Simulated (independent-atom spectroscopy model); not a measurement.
Neutron scattering length density of TiMnO₃

Material: TiMnO₃, density 4.675 g/cm³ (from a cell in the Crystallography Open Database). Computed from tabulated neutron scattering lengths and cross sections; absorption goes as the wavelength, and magnetic scattering is left out.

Wavelength 1.798 Å.

- Scattering length density: 1.92 × 10⁻⁶ Å⁻²
- Critical q: 0.00983 Å⁻¹
- Absorption coefficient: 0.362 cm⁻¹
- Incoherent coefficient: 0.0610 cm⁻¹
- N × coherent cross section (no crystal structure): 0.297 cm⁻¹
- 1/e length, absorption and incoherent: 23.6 mm
- X-ray scattering length density at Cu Kα (rₑNΣf₁, Henke): 37.3 × 10⁻⁶ Å⁻²
